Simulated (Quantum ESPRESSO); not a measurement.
**NaHF2 under changes of volume**

One of the cells (11.976 Å³/atom); the others are scaled copies at fixed shape and fractional positions:

```xyz
4
Lattice="1.7370 1.0029 4.5833 -1.7370 1.0029 4.5833 0.0000 -2.0057 4.5833" Properties=species:S:1:pos:R:3 pbc="T T T"
Na    0.0000    0.0000    0.0000
F     0.0000    0.0000    8.0080
F     0.0000    0.0000    5.7420
H     0.0000    0.0000    6.8750
```

| Item | Value |
| --- | --- |
| Program | Quantum ESPRESSO 7.5 |
| Functional | PBE |
| Potentials or basis | SSSP 1.3 efficiency PBE |
| Cutoff | 816 eV |
| Density cutoff | 6531 eV |
| k mesh | 9 × 9 × 9 |
| Occupations | fermi-dirac, width 0.05 eV |
| Spin | no spin polarisation |

```tsv
volume (Å³/atom)	energy over the lowest point (meV/atom)	pressure (GPa)	gap on the mesh (eV)	largest force (eV/Å)
11.257	?	?	?	?
11.497	14.64	4.9	7.11	0.665
11.736	8.32	3.6	7.03	0.483
11.976	3.89	2.4	6.95	0.313
12.216	1.17	1.3	6.88	0.152
12.455	0.00	0.3	6.81	0.000
12.695	0.23	-0.6	6.74	0.143
```

Problem. What does the run at 11.257 Å³/atom give?

Solution. Energy over the lowest point 23.06 meV/atom; pressure 6.4 GPa; gap on the mesh 7.19 eV; largest force 0.857 eV/Å.

Worked out: A Birch-Murnaghan fit of order 3 (a polynomial in V^(-2/3)) to the other rows has its minimum at 12.53 Å³/atom with B0 = V·E''(V) = 47 GPa and B' = 4.4 at fixed shape and positions, which overstates the stiffness. It gives 23.09 meV/atom at 11.257 Å³/atom, against the run's 23.06, and -dE/dV = 6.4 GPa, against 6.4. A straight line through the other rows of the gap, of slope -3.72 eV per unit of ln V, extrapolates to 7.19 eV, against the run's 7.19.

Energies are extrapolated to zero smearing.

Caveats: an odd mesh through Γ misses points on the zone boundary, where band edges often lie.

Cost: 7 timed runs behind this (PBE single point; inputs of 4 atoms) needed 1.7 to 1.9 min of wall time each (median 1.9 min), on one thread of Arm Neoverse V1. Launch command: `OMP_NUM_THREADS=1 pw.x -in pw.in > pw.out`. The hosts were shared with other jobs, which can slow a run.
